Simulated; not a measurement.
# W2N: the cost of one run

Program: an electronic-structure code. Level of theory: DFT PBE, scalar-relativistic, plane waves, PAW. These are calculated values, not measurements.

3 further runs of the same task are left out: 1 that didn't finish, 2 set aside as unsound or not needed. Runs told in other sessions of the task aren't counted.

## 1. The system as given

It takes space group P-3m1 (No. 164, trigonal). Conventional cell: a = 2.833 Å, b = 2.833 Å, c = 17.590 Å, α = 90.00°, β = 90.00°, γ = 120.00°. W (site symmetry 3m) has 3 N at 2.10 Å in its first shell of neighbours. W (site symmetry 3m) is surrounded by 1 N at 1.97 Å. W (site symmetry 3m) has 3 N at 2.19 Å in its first shell of neighbours. Around N (site symmetry -3m) lie 6 W at 2.19 Å. N (site symmetry 3m) has 4 W at 1.97 to 2.10 Å in its first shell of neighbours.

Structure file:

```xyz
9
Lattice="2.8327 0.0000 0.0000 -1.4164 2.4532 0.0000 0.0000 0.0000 17.5896" Properties=species:S:1:pos:R:3 pbc="T T T"
W     0.0000    0.0000    1.3345
W     0.0000    0.0000   16.2552
W     0.0000    1.6355    4.6137
W     1.4164    0.8177   12.9760
W     0.0000    1.6355    7.3422
W     1.4164    0.8177   10.2474
N     0.0000    0.0000    8.7948
N     0.0000    1.6355    2.6453
N     1.4164    0.8177   14.9443
```

It goes back to an entry of the Materials Project, which need not be the stable form.

It is the result of an earlier relaxation at this level (volume 13.58 Å³/atom; gap on the mesh: none (metal)).

## 2. Zero of energy

Reference values: F = -63456.3215 eV; pressure 0.18 GPa; largest force 0.072 eV/Å; gap on the mesh none (metal). It was computed beforehand with the settings of the runs below.

## 3. The scan: a strain scan

The cell is strained by ε times the Voigt pattern (1, -1, 0, 0, 0, 0) (xx, yy, zz, yz, xz, xy; engineering shear), with fractional coordinates fixed (clamped ions). The stress on the pattern is the sum of the stress components weighted by it, tension positive.

## 4. At ε = -0.0400

Input file input.yaml:

```yaml
crystal:
  lattice:
    - [2.7194326527, 0.0, 0.0]
    - [-1.3597163264, 2.5513559079, 0.0]
    - [0.0, 0.0, 17.5896328176]
  atoms:
    - { symbol: W, position: [0.0, 0.0, 0.0758675264] }
    - { symbol: W, position: [0.0, 0.0, 0.9241324736] }
    - { symbol: W, position: [0.3333333333, 0.6666666667, 0.2622945113] }
    - { symbol: W, position: [0.6666666667, 0.3333333333, 0.7377054887] }
    - { symbol: W, position: [0.3333333333, 0.6666666667, 0.4174160774] }
    - { symbol: W, position: [0.6666666667, 0.3333333333, 0.5825839226] }
    - { symbol: "N", position: [0.0, 0.0, 0.5] }
    - { symbol: "N", position: [0.3333333333, 0.6666666667, 0.1503914905] }
    - { symbol: "N", position: [0.6666666667, 0.3333333333, 0.8496085095] }
basis:
  ecutwfc: 420
kpoints:
  mp_grid: { grid: [18, 18, 4] }
hamiltonian:
  xc: pbe
scf:
  occupations: { method: gaussian, width: 0.15 }
output:
  forces: true
  stress: true
  eigenvalues: true
```

Started as:

```sh
$ dft run input.yaml --threads 2 --pin off --max-ram 5120MiB --backend cpu --events-out ev --progress --plain --runs-dir out
```

Q: Estimate wall time and peak memory on 2 threads of Arm Neoverse V2, shared host.

About 74 s, with a peak of 1.6 GiB.
